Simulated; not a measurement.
# SnS2 under changes of volume

One of the cells (24.064 Å³/atom); the others are scaled copies at fixed shape and fractional positions:

```xyz
6
Lattice="3.6758 0.0000 0.0000 -1.8379 3.1834 0.0000 0.0000 0.0000 12.3389" Properties=species:S:1:pos:R:3 pbc="T T T"
Sn    1.8379    1.0611    1.5425
Sn    0.0000    2.1223    7.7120
S     0.0000    0.0000    6.2508
S     0.0000    0.0000    0.0813
S     0.0000    2.1223    3.0034
S     1.8379    1.0611    9.1728
```

Measurements of this composition are mostly on another form, of space group No. 164.

| Item | Value |
| --- | --- |
| Program | unnamed code |
| Functional | LDA |
| Potentials or basis | all-electron LAPW, scalar-relativistic |
| Cutoff | 216 eV (chosen from the basis error) |
| Basis error allowed | 0.002 eV/atom |
| k mesh | 8 × 8 × 3 |
| Occupations | fermi-dirac, width 0.05 eV |
| Spin | no spin polarisation |

| volume (Å³/atom) | energy over the lowest point (meV/atom) | pressure (GPa) | gap on the mesh (eV) | largest force (eV/Å) |
| --- | --- | --- | --- | --- |
| 22.620 | ? | ? | ? | ? |
| 23.102 | 0.12 | 0.9 | 1.29 | 0.350 |
| 23.583 | 0.00 | -0.8 | 1.26 | 0.135 |
| 24.064 | 4.60 | -2.3 | 1.22 | 0.064 |
| 24.546 | 13.38 | -3.6 | 1.18 | 0.245 |
| 25.027 | 25.88 | -4.7 | 1.14 | 0.412 |
| 25.508 | 41.68 | -5.8 | 1.11 | 0.565 |

Question: What does the run at 22.620 Å³/atom give?

Answer: Energy over the lowest point 5.54 meV/atom; pressure 2.8 GPa; gap on the mesh 1.33 eV; largest force 0.584 eV/Å.

Worked out: A Birch-Murnaghan fit of order 3 (a polynomial in V^(-2/3)) to the other rows has its minimum at 23.35 Å³/atom with B0 = V·E''(V) = 80 GPa and B' = 4.7 at fixed shape and positions, which overstates the stiffness. It gives 5.54 meV/atom at 22.620 Å³/atom, against the run's 5.54, and -dE/dV = 2.8 GPa, against 2.8. A straight line through the other rows of the gap, of slope -1.87 eV per unit of ln V, extrapolates to 1.33 eV, against the run's 1.33.

Energies are extrapolated to zero smearing.

Caveats: spin-orbit coupling is left out, which moves the levels of the heavy elements; an odd mesh through Γ misses points on the zone boundary, where band edges often lie.

Time and hardware: 7 timed runs behind this (LDA single point; inputs of 6 atoms) needed 6.2 to 7 s of wall time each (median 6.7 s), on 4 threads of Intel Xeon 6975P-C (Granite Rapids). Launch command: `dft run input.yaml --threads 4 --pin off --max-ram 12288MiB --backend cpu --events-out ev --progress --plain --runs-dir out`. The hosts were shared, so the times are rough. The program was a development build.
